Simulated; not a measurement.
# LuPd: what relativity and spin–orbit coupling change

```
Lu Pd
1.0
     3.40963    0.00000    0.00000
     0.00000    3.40963    0.00000
     0.00000    0.00000    3.40963
Lu Pd
1 1
Direct
  0.00000 0.00000 0.00000
  0.50000 0.50000 0.50000
```

Atom numbers follow the list: Lu1, Pd2.

Structure from Materials Project entry mp-2205 (possibly hypothetical), not relaxed further.

Spin polarisation is left out, and whether a magnetic state lies lower isn't shown here.

One fixed cell is solved with PBE by full-potential LAPW under different relativistic treatments. Pressure is positive in compression.

The runs use a Γ-centred 10×10×10 k mesh, Fermi–Dirac smearing of 0.05 eV, basis error target 0.25 meV/atom, no spin polarisation.

```json
{"setting": "scalar-relativistic", "P (GPa)": "3.61"}
{"setting": "non-relativistic", "P (GPa)": "11.36"}
{"setting": "with spin–orbit coupling", "P (GPa)": "3.29"}
{"setting": "scalar-relativistic, point nuclei", "P (GPa)": "3.60"}
{"setting": "scalar-relativistic, inner shells corrected to Dirac", "P (GPa)": "3.63"}
```

Cost: 5 timed runs behind this (inputs of 2 atoms) took 31 s to 5.6 min of wall time each (median 36 s), on one thread (processor not recorded). The program was a development build.
